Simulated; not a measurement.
**Calculated O-17 NMR of the central transition for K2MoO4**

Cell: a Materials Project structure (computed, not necessarily an observed phase), atoms as given.

Space group C2/m (No. 12); a = 12.3385, b = 6.0384, c = 7.5069 Å, β = 115.59°.

| site | Wyckoff | site symmetry | x | y | z |
| --- | --- | --- | --- | --- | --- |
| K1 | 4i | m | 0.4907 | 0.0000 | 0.7654 |
| K3 | 4i | m | 0.8448 | 0.0000 | 0.2511 |
| Mo | 4i | m | 0.8243 | 0.0000 | 0.7740 |
| O7 | 8j | 1 | 0.3576 | 0.2613 | 0.9246 |
| O11 | 4i | m | 0.0879 | 0.0000 | 0.3605 |
| O13 | 4i | m | 0.6679 | 0.0000 | 0.6179 |

One atom of each set is listed; the run and its k-mesh use a cell of 14 atoms with edges of 6.87, 6.87, 7.51 Å.

Computed with an electronic-structure code: DFT, r2SCAN, plane waves and PAW, scalar-relativistic, 500 eV cutoff, Γ-centred 4×4×3 k-points, Fermi–Dirac smearing 0.02 eV.

O-17 has I = 5/2 and Q = -25.58 mb (Pyykkö 2018); at 14.1 T its Larmor frequency is ν₀ = 81.4 MHz. Only the quadrupole interaction is simulated: positions count from each site's isotropic chemical shift, and J coupling is left out, as are shift anisotropy and dipolar coupling, which fast spinning averages.

Task: What does the O-17 spectrum (fast magic-angle spinning) show for each site?

Result: 

| site | first shell | C_Q (MHz) | η | P_Q (MHz) | δ_QIS (ppm) | breadth (kHz) |
| --- | --- | --- | --- | --- | --- | --- |
| O7 | 1 Mo at 1.77 Å; also 4 K at 2.76–2.91 Å | 0.852 | 0.98 | 0.980 | -0.869 | 0.155 |
| O11 | 1 Mo at 1.77 Å; also 4 K at 2.66–3.19 Å | -0.814 | 0.56 | 0.856 | -0.663 | 0.125 |
| O13 | 1 Mo at 1.77 Å; also 4 K at 2.69–3.20 Å | -0.787 | 0.34 | 0.802 | -0.582 | 0.109 |

δ_QIS = −(ν_Q²/30ν₀²)[I(I+1) − 3/4](1 + η²/3) × 10⁶ ppm with ν_Q = 3|C_Q|/[2I(2I−1)]; it falls as 1/B₀² in ppm, and the breadth as 1/B₀ in kHz.

At O11 V_zz points along its bond to Mo (within 12°).

Without spin–orbit coupling (the program notes it for Mo) the gradients can shift by some per cent, and by up to a factor of two, as the program warns.

Cost: the run behind this (14 atoms in its input) took 53 s on one thread of Arm Neoverse V2. Launch command: `dft run input.yaml --threads 1 --pin off --max-ram 2560MiB --backend cpu --events-out ev --progress --plain --runs-dir out`. The host was shared with other jobs. The program was a development build.
